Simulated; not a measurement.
The following input was run with an electronic-structure code.

```yaml
crystal:
  lattice:
    - [3.1554474347, 0.0, 0.0]
    - [0.0, 3.1554474347, 0.0]
    - [0.0, 0.0, 3.1554474347]
  atoms:
    - { symbol: Ti, position: [0.5, 0.5, 0.5] }
    - { symbol: Os, position: [0.0, 0.0, 0.0] }
basis:
  ecutwfc: 420
kpoints:
  mp_grid: { grid: [14, 14, 14] }
hamiltonian:
  xc: pbe
scf:
  occupations: { method: gaussian, width: 0.1 }
output:
  forces: true
  stress: true
  eigenvalues: true
```

Command:
```bash
dft run input.yaml --threads 1 --pin off --max-ram 2560MiB --backend cpu --events-out ev --progress --plain --runs-dir out
```

The calculation used an electronic-structure code, DFT PBE, scalar-relativistic, plane waves, PAW.

From the run's log, abridged (iterations and final results):

```
SCF iter   1: F=—  HF=-13885.546444 eV  |F-HF|=—  |Δ(HF+E_count)|=         —  Δρ=3.37e-3  dr2=6.02e-3  ethr=1.77e-3  ⟨swp⟩=4.2  Hψ=8390  notcnv=0
SCF iter   2: F=—  HF=-13885.546450 eV  |F-HF|=—  |Δ(HF+E_count)|=   6.32e-6  Δρ=1.22e-3  dr2=6.26e-4  ethr=2.15e-5  ⟨swp⟩=1.0  Hψ=3120  notcnv=0
SCF iter   3: F=—  HF=-13885.546498 eV  |F-HF|=—  |Δ(HF+E_count)|=   4.80e-5  Δρ=2.30e-4  dr2=1.24e-5  ethr=2.24e-6  ⟨swp⟩=2.0  Hψ=2370  notcnv=0
SCF iter   4: F=—  HF=-13885.546492 eV  |F-HF|=—  |Δ(HF+E_count)|=   6.65e-6  Δρ=6.49e-5  dr2=2.80e-7  ethr=4.42e-8  ⟨swp⟩=2.1  Hψ=2689  notcnv=0
SCF iter   5: F=-13885.546493 eV  HF=-13885.546493 eV  |F-HF|=1.50e-9  |Δ(HF+E_count)|=   7.95e-7  Δρ=4.13e-6  dr2=1.74e-9  ethr=9.99e-10  ⟨swp⟩=3.0  Hψ=3741  notcnv=0
SCF iter   6: F=-13885.546493 eV  HF=-13885.546493 eV  |F-HF|=5.46e-12  |Δ(HF+E_count)|=   1.98e-9  Δρ=3.86e-7  dr2=1.90e-11  ethr=6.22e-12  ⟨swp⟩=1.1  Hψ=6515  notcnv=0
SCF 1 converged in 6 iterations: F = -13885.546493 eV  dr2 = 1.90e-11
SCF converged after 6 iterations
Free energy (F): -13885.546493 eV
Harris-Foulkes:  -13885.546493 eV  (|F-HF|=5.46e-12)
Internal energy: -13885.544736 eV  (E = F + TS)
E sigma→0 (E₀):  -13885.545615 eV
Entropy (-TS):   -0.001756 eV (-0.878 meV/atom)
Fermi energy:    18.631790 eV
--- Per-component energies (eV) ---
  E_band       = -269.805245
  E_kinetic    = 831.765688
  E_local      = -1692.230598  (includes V_loc(G=0)·N_el)
  E_nonlocal   = 3.448250
  E_hartree    = 685.561180
  E_xc         = -363.911942
  E_vxc        = -405.602619  (∫ρ·V_xc dr)
  E_paw        = -10057.980687  (= ΣΔE_a)
  E_vpaw       = -378.308442  (= ΣTr[D̂ρ^β])
  E_aug_tail   = 0.000045  (compensation charges beyond the density's cutoff)
  E_ewald      = -3292.196674
  E_smearing   = -0.001756  (= −TS)
--- Forces (eV/Å), atoms counted from 1 ---
  atom   1  Ti     0.00000000     0.00000000     0.00000000
  atom   2  Os     0.00000000     0.00000000     0.00000000
--- Stress (GPa, compression-positive) ---
      -12.666679       0.000000       0.000000
        0.000000     -12.666679       0.000000
        0.000000       0.000000     -12.666679
  P = ⅓ Tr σ = -12.6667 GPa (-126.667 kbar)
--- Band table (eV; the first three rows and the last of 120) ---
  k-point 0: bands = ["-67.2002", "-38.4600", "-26.5717", "-26.5717", "-26.5717", "-14.6099", "-14.6099", "-14.6099", "10.5140", "13.9137", "13.9137", "17.4522", "17.4522", "17.4522", "20.3818", "20.3818", "21.9786", "21.9786"]
  k-point 1: bands = ["-67.2000", "-38.4593", "-26.5769", "-26.5710", "-26.5710", "-14.6194", "-14.6099", "-14.6099", "10.6178", "13.9627", "13.9875", "17.4328", "17.4328", "17.4895", "20.2835", "20.4166", "21.7600", "21.7600"]
  k-point 2: bands = ["-67.1995", "-38.4576", "-26.5916", "-26.5693", "-26.5693", "-14.6460", "-14.6098", "-14.6098", "10.9210", "14.1072", "14.1976", "17.3808", "17.3808", "17.5993", "20.0027", "20.5128", "21.2441", "21.2441"]
  k-point 119: bands = ["-67.1889", "-38.4142", "-26.6618", "-26.6618", "-26.6618", "-14.7607", "-14.7607", "-14.7607", "15.2485", "15.2485", "15.2485", "17.2383", "17.2383", "17.2383", "19.8484", "19.8484", "21.4121", "21.4121"]
```

The calculation finished and met its thresholds.

It took 3.2 s on 1 thread of Arm Neoverse V1, with other jobs on the host, peak memory 0.35 GiB.

Spin–orbit coupling is left out, which can shift energies with elements as heavy as these.